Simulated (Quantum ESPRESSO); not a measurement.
# CrB2 (P6/mmm) in Quantum ESPRESSO: reference runs

Aim: a first look at CrB2 with PBEsol, on the cell as given and on a disturbed one.

Everything below comes from runs of Quantum ESPRESSO 7.5. Logs are shortened: lines on timing, memory, paths and dates and some standing lists are left out, and cuts for length are marked.

### 1 The structure

The structure is hexagonal, space group P6/mmm (No. 191). Conventional cell: a = 2.970 Å, b = 2.970 Å, c = 3.070 Å, α = 90.00°, β = 90.00°, γ = 120.00°. Around Cr (site symmetry 6/mmm) lie 12 B at 2.30 Å. B (site symmetry -6m2) is surrounded by 3 B at 1.71 Å.

### 2 Single point, PBEsol, collinear spin, ferromagnetic start

Input file pw.in:

```
&CONTROL
  calculation = 'scf'
  prefix = 'pwscf'
  outdir = './tmp'
  pseudo_dir = './pseudo'
  tprnfor = .true.
  tstress = .true.
  disk_io = 'low'
/
&SYSTEM
  ibrav = 0
  celldm(1) = 8
  nat = 3
  ntyp = 2
  ecutwfc = 45
  ecutrho = 360
  nbnd = 19
  occupations = 'smearing'
  smearing = 'fd'
  degauss = 0.00367493
  nspin = 2
  starting_magnetization(1) = 0.2143
  starting_magnetization(2) = 0
/
&ELECTRONS
  conv_thr = 6d-10
  electron_maxstep = 120
  mixing_beta = 0.3
/
ATOMIC_SPECIES
Cr    51.9961 cr_pbesol_v1.5.uspp.F.UPF
B     10.8100 b_pbesol_v1.4.uspp.F.UPF
CELL_PARAMETERS alat
  0.7015608237673   0.0000000000000   0.0000000000000
 -0.3507804118837   0.6075694956730   0.0000000000000
  0.0000000000000   0.0000000000000   0.7251824003251
ATOMIC_POSITIONS crystal
Cr     0.0000000000    0.0000000000    0.0000000000
B      0.6666666667    0.3333333333    0.5000000000
B      0.3333333333    0.6666666667    0.5000000000
K_POINTS automatic
10 10 9 0 0 0
```

Input file pp_density.in:

```
&INPUTPP
  prefix = 'pwscf'
  outdir = './tmp'
  filplot = 'density.dat'
  plot_num = 0
/
&PLOT
  nfile = 1
  filepp(1) = 'density.dat'
  iflag = 3
  output_format = 6
  fileout = 'density.cube'
/
```

Input file pp_potential.in:

```
&INPUTPP
  prefix = 'pwscf'
  outdir = './tmp'
  filplot = 'potential.dat'
  plot_num = 11
/
&PLOT
  nfile = 1
  filepp(1) = 'potential.dat'
  iflag = 3
  output_format = 6
  fileout = 'potential.cube'
/
```

Input file pp_spin.in:

```
&INPUTPP
  prefix = 'pwscf'
  outdir = './tmp'
  filplot = 'spin.dat'
  plot_num = 6
/
&PLOT
  nfile = 1
  filepp(1) = 'spin.dat'
  iflag = 3
  output_format = 6
  fileout = 'spin.cube'
/
```

Potentials or basis: GBRV 1.5 PBEsol.

Command:

```sh
$ OMP_NUM_THREADS=1 mpirun -n 2 pw.x -nk 2 -in pw.in > pw.out
$ OMP_NUM_THREADS=1 mpirun -n 1 pp.x -in pp_density.in > pp_density.out
$ OMP_NUM_THREADS=1 mpirun -n 1 pp.x -in pp_potential.in > pp_potential.out
$ OMP_NUM_THREADS=1 mpirun -n 1 pp.x -in pp_spin.in > pp_spin.out
```

pw.out:

```text
This program is part of the open-source Quantum ESPRESSO suite
     for quantum simulation of materials; please cite
[... 6 lines left out ...]
     using ibrav=0 with symmetry is DISCOURAGED, use correct ibrav instead

     K-points division:     npool     =       2
     Subspace diagonalization in iterative solution of the eigenvalue problem:
     a serial algorithm will be used

     G-vector sticks info
     --------------------
     sticks:   dense  smooth     PW     G-vecs:    dense   smooth      PW
     Sum         769     379    121                18215     6391    1153

     Using Slab Decomposition

     bravais-lattice index     =            0
     lattice parameter (alat)  =       8.0000  a.u.
     unit-cell volume          =     158.2627 (a.u.)^3
     number of atoms/cell      =            3
     number of atomic types    =            2
     number of electrons       =        20.00
     number of Kohn-Sham states=           19
     kinetic-energy cutoff     =      45.0000  Ry
     charge density cutoff     =     360.0000  Ry
     scf convergence threshold =      6.0E-10
     mixing beta               =       0.3000
     number of iterations used =            8  plain     mixing
     Exchange-correlation= SLA  PW   PSX  PSC
                           (   1   4  10   8   0   0   0)

     celldm(1)=   8.000000  celldm(2)=   0.000000  celldm(3)=   0.000000
     celldm(4)=   0.000000  celldm(5)=   0.000000  celldm(6)=   0.000000

     crystal axes: (cart. coord. in units of alat)
               a(1) = (   0.701561   0.000000   0.000000 )
               a(2) = (  -0.350780   0.607569   0.000000 )
               a(3) = (   0.000000   0.000000   0.725182 )

     reciprocal axes: (cart. coord. in units 2 pi/alat)
               b(1) = (  1.425393  0.822951 -0.000000 )
               b(2) = (  0.000000  1.645902  0.000000 )
               b(3) = (  0.000000 -0.000000  1.378963 )

     PseudoPot. # 1 for Cr read from file:
     cr_pbesol_v1.5.uspp.F.UPF
     Pseudo is Ultrasoft + core correction, Zval = 14.0
     Generated by new atomic code, or converted to UPF format
     Using radial grid of  857 points,  6 beta functions with:
                l(1) =   0
                l(2) =   0
                l(3) =   1
                l(4) =   1
                l(5) =   2
                l(6) =   2
     Q(r) pseudized with  8 coefficients,  rinner =    0.950   0.950   0.950
                                                       0.950   0.950

     PseudoPot. # 2 for B  read from file:
     b_pbesol_v1.4.uspp.F.UPF
     Pseudo is Ultrasoft + core correction, Zval =  3.0
     Generated by new atomic code, or converted to UPF format
     Using radial grid of  781 points,  4 beta functions with:
                l(1) =   0
                l(2) =   0
                l(3) =   1
                l(4) =   1
     Q(r) pseudized with  8 coefficients,  rinner =    1.100   1.100   1.100

     atomic species   valence    mass     pseudopotential
     Cr               14.00    51.99610     Cr( 1.00)
     B                 3.00    10.81000     B ( 1.00)

     Starting magnetic structure
     atomic species   magnetization
     Cr              0.214
     B               0.000

     24 Sym. Ops., with inversion, found

   Cartesian axes

     site n.     atom                  positions (alat units)
         1        Cr     tau(   1) = (   0.0000000   0.0000000   0.0000000  )
         2        B      tau(   2) = (   0.3507804   0.2025232   0.3625912  )
         3        B      tau(   3) = (  -0.0000000   0.4050463   0.3625912  )

     number of k points=    70  Fermi-Dirac smearing, width (Ry)=  0.0037
                       cart. coord. in units 2pi/alat
        k(    1) = (   0.0000000   0.0000000   0.0000000), wk =   0.0011111
        k(    2) = (   0.0000000   0.0000000   0.1532182), wk =   0.0022222
        k(    3) = (   0.0000000   0.0000000   0.3064363), wk =   0.0022222
        k(    4) = (   0.0000000   0.0000000   0.4596545), wk =   0.0022222
        k(    5) = (   0.0000000   0.0000000   0.6128726), wk =   0.0022222
        k(    6) = (   0.0000000   0.1645902   0.0000000), wk =   0.0066667
[... 62 lines left out ...]
        k(   69) = (   0.4276179   0.7406560   0.4596545), wk =   0.0133333
        k(   70) = (   0.4276179   0.7406560   0.6128726), wk =   0.0133333

     Dense  grid:    18215 G-vectors     FFT dimensions: (  36,  36,  36)

     Smooth grid:     6391 G-vectors     FFT dimensions: (  24,  24,  25)

     Check: negative core charge=   -0.000007
     Generating pointlists ...
     new r_m :   0.2242 (alat units)  1.7940 (a.u.) for type    1
     new r_m :   0.1671 (alat units)  1.3367 (a.u.) for type    2

     Initial potential from superposition of free atoms

     starting charge      18.9994, renormalised to      20.0000

     negative rho (up, down):  6.090E-04 3.903E-04
     Starting wfcs are   18 randomized atomic wfcs +    1 random wfcs

     Self-consistent Calculation

     iteration #  1     ecut=    45.00 Ry     beta= 0.30
     Davidson diagonalization with overlap
     ethr =  1.00E-02,  avg # of iterations =  5.1

     negative rho (up, down):  6.846E-04 6.214E-04

     total energy              =    -187.07940260 Ry
     estimated scf accuracy    <       3.91805010 Ry

     total magnetization       =     0.80 Bohr mag/cell
     absolute magnetization    =     0.89 Bohr mag/cell

     iteration #  2     ecut=    45.00 Ry     beta= 0.30
     Davidson diagonalization with overlap
     ethr =  1.00E-02,  avg # of iterations =  2.2

     negative rho (up, down):  4.581E-04 6.209E-04

     total energy              =    -187.87557410 Ry
     estimated scf accuracy    <       1.86483489 Ry

     total magnetization       =     1.79 Bohr mag/cell
     absolute magnetization    =     2.15 Bohr mag/cell

     iteration #  3     ecut=    45.00 Ry     beta= 0.30
     Davidson diagonalization with overlap
     ethr =  9.32E-03,  avg # of iterations =  1.0

     negative rho (up, down):  2.551E-04 7.808E-04

     total energy              =    -188.17073780 Ry
     estimated scf accuracy    <       0.04648148 Ry

     total magnetization       =     1.72 Bohr mag/cell
     absolute magnetization    =     1.86 Bohr mag/cell

     iteration #  4     ecut=    45.00 Ry     beta= 0.30
     Davidson diagonalization with overlap
     ethr =  2.32E-04,  avg # of iterations =  2.6

     negative rho (up, down):  0.000E+00 1.501E-03

     total energy              =    -188.18201068 Ry
     estimated scf accuracy    <       0.00963498 Ry

     total magnetization       =     1.71 Bohr mag/cell
     absolute magnetization    =     1.90 Bohr mag/cell

     iteration #  5     ecut=    45.00 Ry     beta= 0.30
     Davidson diagonalization with overlap
     ethr =  4.82E-05,  avg # of iterations =  1.7

     negative rho (up, down):  0.000E+00 1.529E-03

     total energy              =    -188.18325040 Ry
     estimated scf accuracy    <       0.00181500 Ry

     total magnetization       =     1.58 Bohr mag/cell
     absolute magnetization    =     1.76 Bohr mag/cell

     iteration #  6     ecut=    45.00 Ry     beta= 0.30
     Davidson diagonalization with overlap
     ethr =  9.07E-06,  avg # of iterations =  2.4

     negative rho (up, down):  0.000E+00 1.293E-03

     total energy              =    -188.18353025 Ry
     estimated scf accuracy    <       0.00147268 Ry

     total magnetization       =     1.54 Bohr mag/cell
     absolute magnetization    =     1.72 Bohr mag/cell

     iteration #  7     ecut=    45.00 Ry     beta= 0.30
     Davidson diagonalization with overlap
     ethr =  7.36E-06,  avg # of iterations =  1.1

     negative rho (up, down):  4.088E-05 1.007E-03

     total energy              =    -188.18394126 Ry
     estimated scf accuracy    <       0.00085576 Ry

     total magnetization       =     1.45 Bohr mag/cell
     absolute magnetization    =     1.62 Bohr mag/cell

     iteration #  8     ecut=    45.00 Ry     beta= 0.30
     Davidson diagonalization with overlap
     ethr =  4.28E-06,  avg # of iterations =  1.3

     negative rho (up, down):  1.120E-04 8.371E-04

     total energy              =    -188.18395982 Ry
     estimated scf accuracy    <       0.00055802 Ry

     total magnetization       =     1.37 Bohr mag/cell
     absolute magnetization    =     1.52 Bohr mag/cell

     iteration #  9     ecut=    45.00 Ry     beta= 0.30
     Davidson diagonalization with overlap
     ethr =  2.79E-06,  avg # of iterations =  1.7

     negative rho (up, down):  1.052E-04 8.415E-04

     total energy              =    -188.18437570 Ry
     estimated scf accuracy    <       0.00002270 Ry

     total magnetization       =     1.27 Bohr mag/cell
     absolute magnetization    =     1.38 Bohr mag/cell

     iteration # 10     ecut=    45.00 Ry     beta= 0.30
     Davidson diagonalization with overlap
     ethr =  1.14E-07,  avg # of iterations =  1.9

     negative rho (up, down):  1.271E-04 8.221E-04

     total energy              =    -188.18435325 Ry
     estimated scf accuracy    <       0.00001433 Ry

     total magnetization       =     1.28 Bohr mag/cell
     absolute magnetization    =     1.39 Bohr mag/cell

     iteration # 11     ecut=    45.00 Ry     beta= 0.30
     Davidson diagonalization with overlap
     ethr =  7.16E-08,  avg # of iterations =  2.1

     negative rho (up, down):  1.285E-04 8.208E-04

     total energy              =    -188.18442300 Ry
     estimated scf accuracy    <       0.00000105 Ry

     total magnetization       =     1.24 Bohr mag/cell
     absolute magnetization    =     1.33 Bohr mag/cell

     iteration # 12     ecut=    45.00 Ry     beta= 0.30
     Davidson diagonalization with overlap
     ethr =  5.26E-09,  avg # of iterations =  1.9

     negative rho (up, down):  1.308E-04 8.186E-04

     total energy              =    -188.18442277 Ry
     estimated scf accuracy    <       0.00000027 Ry

     total magnetization       =     1.23 Bohr mag/cell
     absolute magnetization    =     1.33 Bohr mag/cell

     iteration # 13     ecut=    45.00 Ry     beta= 0.30
     Davidson diagonalization with overlap
     ethr =  1.37E-09,  avg # of iterations =  2.2

     negative rho (up, down):  1.305E-04 8.188E-04

     total energy              =    -188.18442388 Ry
     estimated scf accuracy    <       0.00000001 Ry

     total magnetization       =     1.23 Bohr mag/cell
     absolute magnetization    =     1.32 Bohr mag/cell

     iteration # 14     ecut=    45.00 Ry     beta= 0.30
     Davidson diagonalization with overlap
     ethr =  5.77E-11,  avg # of iterations =  2.1

     negative rho (up, down):  1.302E-04 8.189E-04

     total energy              =    -188.18442388 Ry
     estimated scf accuracy    <          6.3E-09 Ry

     total magnetization       =     1.23 Bohr mag/cell
     absolute magnetization    =     1.32 Bohr mag/cell

     iteration # 15     ecut=    45.00 Ry     beta= 0.30
     Davidson diagonalization with overlap
     ethr =  3.17E-11,  avg # of iterations =  1.5

     negative rho (up, down):  1.303E-04 8.189E-04

     Magnetic moment per site  (integrated on atomic sphere of radius R)
     atom   1 (R=0.224)  charge= 11.8146  magn=  1.1644
     atom   2 (R=0.167)  charge=  1.3260  magn= -0.0137
     atom   3 (R=0.167)  charge=  1.3260  magn= -0.0137

     End of self-consistent calculation

     Number of k-points >= 100: set verbosity='high' to print the bands.

     the Fermi energy is    16.4157 ev

!    total energy              =    -188.18442389 Ry
     estimated scf accuracy    <          3.6E-10 Ry
     smearing contrib. (-TS)   =      -0.00120688 Ry
     internal energy E=F+TS    =    -188.18321701 Ry

     The total energy is F=E-TS. E is the sum of the following terms:
     one-electron contribution =     -69.36708776 Ry
     hartree contribution      =      45.86513136 Ry
     xc contribution           =     -28.31527663 Ry
     ewald contribution        =    -136.36598398 Ry

     total magnetization       =     1.23 Bohr mag/cell
     absolute magnetization    =     1.32 Bohr mag/cell

     convergence has been achieved in  15 iterations

     negative rho (up, down):  1.303E-04 8.189E-04

     Forces acting on atoms (cartesian axes, Ry/au):

     atom    1 type  1   force =     0.00000000   -0.00000000    0.00000000
     atom    2 type  2   force =     0.00000000   -0.00000000    0.00000000
     atom    3 type  2   force =    -0.00000000    0.00000000    0.00000000

     Total force =     0.000000     Total SCF correction =     0.000000

     Computing stress (Cartesian axis) and pressure

     negative rho (up, down):  1.303E-04 8.189E-04
          total   stress  (Ry/bohr**3)                   (kbar)     P=     -107.14
  -0.00061405  -0.00000000   0.00000000          -90.33       -0.00        0.00
  -0.00000000  -0.00061405   0.00000000           -0.00      -90.33        0.00
   0.00000000   0.00000000  -0.00095679            0.00        0.00     -140.75

=------------------------------------------------------------------------------=
   JOB DONE.
=------------------------------------------------------------------------------=
```

Wall time 24 s (2 MPI ranks of Arm Neoverse V2, shared host); peak memory 0.18 GiB.

What came out:

| Property | Result |
| --- | --- |
| Free energy | -2560.3795 eV |
| Pressure | -10.7 GPa |
| Band gap on the k mesh | none (metal or under the smearing width) |
| Net moment | 1.23 μB per cell |
| Absolute moment | 1.32 μB per cell |
| Site moments | Cr +1.16; B -0.01 μB |
| Valence electrons inside the program's atomic spheres | Cr 11.81; B 1.33 |

Stress tensor (GPa, compression positive):
```
 -9.03   0.00   0.00
  0.00  -9.03   0.00
  0.00   0.00 -14.07
```

Caveat: a cell with one magnetic atom can't hold antiferromagnetic order, which such compounds often take.

(Continued in part 2 of 2.)
